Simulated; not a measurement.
Input, command and steps of a relaxation.

```yaml
crystal:
  lattice:
    - [3.7101245625, 0.0, 0.0]
    - [0.0, 3.7101245625, 0.0]
    - [0.0, 0.0, 7.9813843891]
  atoms:
    - { symbol: Zr, position: [0.0, 0.5, 0.2753391243] }
    - { symbol: Zr, position: [0.5, 0.0, 0.7246608757] }
    - { symbol: Ge, position: [0.0, 0.0, 0.0] }
    - { symbol: Ge, position: [0.5, 0.5, 0.0] }
    - { symbol: S, position: [0.0, 0.5, 0.6216221818] }
    - { symbol: S, position: [0.5, 0.0, 0.3783778182] }
basis:
  ecutwfc: 500
kpoints:
  mp_grid: { grid: [10, 10, 6] }
hamiltonian:
  xc: r2scan
scf:
  occupations: { method: gaussian, width: 0.1 }
output:
  forces: true
  stress: true
  eigenvalues: true
  write_density: true
  write_potential: true
  elf: true
  volumetric_format: npy
relax:
  adjacent_minimum: "off"
  f_tol: 0.008
  max_steps: 40
  cell: { stress_tol: 0.015, fix: [a, b, gamma] }
```

```bash
dft run input.yaml --threads 1 --pin off --max-ram 2560MiB --backend cpu --events-out ev --progress --plain --runs-dir out
```

Computed with DFT r2SCAN, scalar-relativistic, plane waves, PAW.

Of 5 frames 4 are shown, positions in Å and forces in eV/Å; the SCF threshold varies from step to step. Steps run on the plane waves of an earlier cell, with a Pulay correction in the pressure. The basis is chosen afresh for the last frame, the zero of the energies, and at times for earlier ones too; energy and pressure can step there, also at an unchanged geometry. Where two frames share a geometry here, they differ by under 2 meV/atom and 0.3 GPa. The mark taken_back stands on steps that the optimiser undid.

```xyz
6
Lattice="3.7101 0.0000 0.0000 0.0000 3.7101 0.0000 0.0000 0.0000 7.9814" Properties=species:S:1:pos:R:3:forces:R:3 pbc="T T T" step=1 free_energy_over_end_meV_per_atom=0.09 pressure_GPa=-3.18
Zr    0.0000    1.8551    2.1976    0.0000    0.0000    0.0839
Zr    1.8551    0.0000    5.7838    0.0000    0.0000   -0.0839
Ge    0.0000    0.0000    0.0000    0.0000    0.0000    0.0000
Ge    1.8551    1.8551    0.0000    0.0000    0.0000    0.0000
S     0.0000    1.8551    4.9614    0.0000    0.0000    0.0248
S     1.8551    0.0000    3.0200    0.0000    0.0000   -0.0248
6
Lattice="3.7101 0.0000 0.0000 0.0000 3.7101 0.0000 0.0000 0.0000 8.0043" Properties=species:S:1:pos:R:3:forces:R:3 pbc="T T T" step=2 free_energy_over_end_meV_per_atom=0.64 pressure_GPa=-3.63 taken_back
Zr    0.0000    1.8551    2.2220    0.0000    0.0000   -0.2020
Zr    1.8551    0.0000    5.7823    0.0000    0.0000    0.2020
Ge    0.0000    0.0000    0.0000    0.0000    0.0000    0.0000
Ge    1.8551    1.8551    0.0000    0.0000    0.0000    0.0000
S     0.0000    1.8551    4.9826    0.0000    0.0000   -0.0755
S     1.8551    0.0000    3.0217    0.0000    0.0000    0.0755
6
Lattice="3.7101 0.0000 0.0000 0.0000 3.7101 0.0000 0.0000 0.0000 7.9876" Properties=species:S:1:pos:R:3:forces:R:3 pbc="T T T" step=3 free_energy_over_end_meV_per_atom=0.01 pressure_GPa=-3.31
Zr    0.0000    1.8551    2.2046    0.0000    0.0000   -0.0034
Zr    1.8551    0.0000    5.7830    0.0000    0.0000    0.0034
Ge    0.0000    0.0000    0.0000    0.0000    0.0000    0.0000
Ge    1.8551    1.8551    0.0000    0.0000    0.0000    0.0000
S     0.0000    1.8551    4.9669    0.0000    0.0000   -0.0005
S     1.8551    0.0000    3.0207    0.0000    0.0000    0.0005
6
Lattice="3.7101 0.0000 0.0000 0.0000 3.7101 0.0000 0.0000 0.0000 7.9865" Properties=species:S:1:pos:R:3:forces:R:3 pbc="T T T" step=5 free_energy_over_end_meV_per_atom=0.00 pressure_GPa=-3.29
Zr    0.0000    1.8551    2.2042    0.0000    0.0000   -0.0003
Zr    1.8551    0.0000    5.7823    0.0000    0.0000    0.0003
Ge    0.0000    0.0000    0.0000    0.0000    0.0000    0.0000
Ge    1.8551    1.8551    0.0000    0.0000    0.0000    0.0000
S     0.0000    1.8551    4.9662    0.0000    0.0000   -0.0007
S     1.8551    0.0000    3.0202    0.0000    0.0000    0.0007
```

It took 5.1 min on 1 thread of Arm Neoverse V1, with other jobs on the host, peak memory 0.83 GiB.